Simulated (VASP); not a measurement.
The system is BaFeO3.

```
Fe Ba O
1.0
     4.02000    0.00000    0.00000
     0.00000    4.02000    4.02000
     0.00000    0.00000    8.04000
Fe Ba O
2 2 6
Cartesian
  2.0100 2.0100 2.0100
  2.0100 2.0100 6.0300
  0.0000 0.0000 0.0000
  0.0000 0.0000 4.0200
  2.0100 2.0100 8.0400
  0.0000 2.0100 2.0100
  2.0100 0.0000 2.0100
  2.0100 2.0100 4.0200
  0.0000 2.0100 6.0300
  2.0100 0.0000 6.0300
```

Base run:

* Program: VASP 6.6.1
* Functional: PBEsol
* Potentials or basis: VASP PAW PBE potentials, release 64 (Fe, Ba_sv, O)
* Cutoff: 450 eV
* k mesh: 6 × 6 × 4
* Occupations: gaussian, width 0.05 eV
* Spin: collinear spin, ferromagnetic start
* Starting moments: [4.0, 4.0, 0.0, 0.0, 0.0, 0.0, 0.0, 0.0, 0.0, 0.0] μB

Its results: band gap on the k mesh none (metal or under the smearing width); net moment 7.70 μB per cell; site moments Fe +3.12; Ba +0.02; O +0.17, +0.18 μB.

Task: The run is repeated on the same cell with these changes: hubbard terms from none to Fe d U = 6 eV. What comes out?

Result: Band gap on the k mesh none (metal or under the smearing width); net moment 9.26 μB per cell; site moments Fe +4.17; Ba +0.00; O +0.13, +0.12 μB.

Caveats: only a ferromagnetic start was run, and an antiferromagnetic order may lie lower in energy; semilocal functionals often make such compounds metallic where correlation or magnetic order opens a gap, which also shifts bond lengths (some runs).

Wall times with 10 atoms in the input: PBEsol single point, 11 min; PBEsol+U single point, 14 min. They ran on one MPI rank of Intel Xeon 6975P-C (Granite Rapids). Launch command: `mpirun -np 1 vasp_std > vasp.out`. Each time covers all that its run computed. The hosts were shared with other jobs, which can slow a run.
